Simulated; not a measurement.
Telling polymorphs of Li8HfO6 apart by 17O

Method: Kohn–Sham DFT, PBE, plane waves and PAW, scalar-relativistic, 420 eV cutoff. Q(17O) = -25.58 mb, I = 5/2. The cells come from the Materials Project (computed, not necessarily observed phases), with the atoms as given. Calculated pressures reach 5 GPa in size and forces 0.3 eV/Å in them. Spin–orbit coupling is left out, which moves gradients at and beside heavy atoms (Hf) by some per cent and at some sites by far more.

**Question.** Rank the structures by their largest 17O |C_Q|, smallest first.
A.
Li8HfO6
Space group R-3:H (No. 148); a = 5.4315, c = 15.2872 Å, γ = 120.00°.

| site | Wyckoff | site symmetry | x | y | z |
| --- | --- | --- | --- | --- | --- |
| Li1 | 18f | 1 | 0.9588 | 0.6482 | 0.5451 |
| Li4 | 6c | 3. | 0.0000 | 0.0000 | 0.6555 |
| Hf | 3a | -3. | 0.0000 | 0.0000 | 0.0000 |
| O | 18f | 1 | 0.9713 | 0.6492 | 0.4144 |
B.
Li8HfO6
Space group P6_3cm (No. 185); a = 5.7235, c = 10.9114 Å, γ = 120.00°.

| site | Wyckoff | site symmetry | x | y | z |
| --- | --- | --- | --- | --- | --- |
| Li1 | 6c | ..m | 0.6779 | 0.6779 | 0.2685 |
| Li2 | 6c | ..m | 0.5907 | 0.5907 | 0.6273 |
| Li5 | 4b | 3.. | 0.6667 | 0.3333 | 0.9073 |
| Hf | 2a | 3.m | 0.0000 | 0.0000 | 0.4956 |
| O19 | 6c | ..m | 0.6706 | 0.6706 | 0.4485 |
| O21 | 4b | 3.. | 0.6667 | 0.3333 | 0.7129 |
| O22 | 2a | 3.m | 0.0000 | 0.0000 | 0.6766 |

**Answer.** A (0.646 MHz), B (0.910 MHz).

Timing: of two timed runs behind this (inputs of 15 to 30 atoms), the shorter took 14 s of wall time and the longer 31 s, on one thread of Arm Neoverse V2 or Intel Xeon 6975P-C (Granite Rapids). Launch command: `dft run input.yaml --threads 1 --pin off --max-ram 2560MiB --backend cpu --events-out ev --progress --plain --runs-dir out`. The hosts were shared with other jobs. The program was a development build.
